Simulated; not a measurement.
Write the native input for the program that does the following.

- Task: single point
- Functional: PBE
- Potentials or basis: built-in PAW
- Cutoff: 420 eV (not typed: the program's choice for these potentials)
- k mesh: 7 × 7 × 7
- Occupations: fermi-dirac, width 0.05 eV
- Spin: no spin polarisation

Bi2Te2Se:

```
Bi Te Se
1.0
     2.16097    1.24764   10.58557
    -2.16097    1.24764   10.58557
     0.00000   -2.49527   10.58557
Bi Te Se
2 2 1
Cartesian
  0.0180 0.0232 12.4398
  0.0157 0.0291 19.2755
  0.0077 -0.0170 24.8027
  -0.0250 -0.0080 6.9533
  -0.0112 -0.0271 0.0267
```

The cell is a database's computed one.

The cell isn't the ideal one: atoms moved at random, drawn with an rms of 0.05 Å.

One way to write it, as run:

input.yaml

```yaml
crystal:
  lattice:
    - [2.1609687617, 1.2476358963, 10.5855712543]
    - [-2.1609687617, 1.2476358963, 10.5855712543]
    - [0.0, -2.4952717926, 10.5855712543]
  atoms:
    - { symbol: Bi, position: [0.398995, 0.390649, 0.385517] }
    - { symbol: Bi, position: [0.614501, 0.607213, 0.599207] }
    - { symbol: Te, position: [0.780528, 0.776987, 0.785553] }
    - { symbol: Te, position: [0.212107, 0.223663, 0.221096] }
    - { symbol: Se, position: [-0.005375, -0.000177, 0.008072] }
hamiltonian:
  xc: pbe
  pseudopotentials: { kind: paw }
kpoints:
  mp_grid: { grid: [7, 7, 7] }
scf:
  occupations: { method: fermi_dirac, width: 0.05 }
output:
  forces: true
  stress: true
  eigenvalues: true
```

Potentials or basis: built-in PAW.

Launch:

```sh
$ dft run input.yaml --threads 2 --pin off --max-ram 5120MiB --backend cpu --events-out ev --progress --plain --runs-dir out
```

Results of the run:

* Pressure: 0.8 GPa
* Largest force: 0.343 eV/Å
* Band gap on the k mesh: 0.48 eV, direct

Caveat: odd divisions of the mesh miss points on the zone boundary, where band edges often lie, so the gap on the mesh can be too wide; spin-orbit coupling is left out, which as a rule narrows the gap of such compounds by several tenths of an eV.

It took 58 s on 2 threads of Arm Neoverse V1, with other jobs on the host, peak memory 1.1 GiB.
